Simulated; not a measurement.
Crystal: MgTe.

```
CELL_PARAMETERS angstrom
4.52000 0.00000 0.00000
-2.26000 3.91443 0.00000
0.00000 0.00000 7.33000
ATOMIC_POSITIONS crystal
Te 0.66667 0.33333 0.88500
Te 0.33333 0.66667 0.38500
Mg 0.66667 0.33333 0.50000
Mg 0.33333 0.66667 0.00000
```

```yaml
Program: an electronic-structure code
Task: relaxation of cell and atoms
Functional: BLYP
Dispersion: D4
Potentials_or_basis: built-in PAW
Cutoff: "420 eV (not typed: the program's choice for these potentials)"
k_mesh: 7 × 7 × 4
Occupations: fermi-dirac, width 0.05 eV
Spin: no spin polarisation
```

At the start: volume 32.42 Å³/atom.

Task: Where does the relaxation end?

Result: It ends after 5 steps and the volume is 32.98 Å³/atom (+1.7 %); space group P6_3mc (No. 186, to 0.05 Å).

Step by step:
| step | energy change (eV) | largest force (eV/Å) | volume (Å³) |
| --- | --- | --- | --- |
| 1 | 0.0000 | 0.2416 | 129.69 |
| 2 | -0.0134 | 0.1547 | 132.73 |
| 3 | -0.0195 | 0.0040 | 131.75 |
| 4 | -0.0196 | 0.0004 | 131.93 |
| 5 | -0.0198 | 0.0004 | 131.93 |

Final structure:
```
Te Mg
1.0
     4.53485    0.00000    0.00000
    -2.26742    3.92729    0.00000
     0.00000    0.00000    7.40770
Te Mg
2 2
Cartesian
  2.2674 1.3091 6.5203
  0.0000 2.6182 2.8165
  2.2674 1.3091 3.7393
  0.0000 2.6182 0.0355
```

Caveat: the plane-wave basis is chosen anew once the cell has moved, so the energies of steps on either side of that aren't comparable; the PAW data sets come from PBE, with cores solved anew for the run's functional, which leaves a small shift of forces and pressure.

Timing: a run of the BLYP+D4 cell relaxation behind this (4 atoms in its input) took 28 s of wall time on one thread of Intel Xeon at 2.3 GHz, with a peak memory of 0.42 GiB. Command: `dft run input.yaml --threads 1 --pin off --max-ram 3584MiB --backend cpu --events-out ev --progress --plain --runs-dir out`. The host was shared, and the program was a development build.
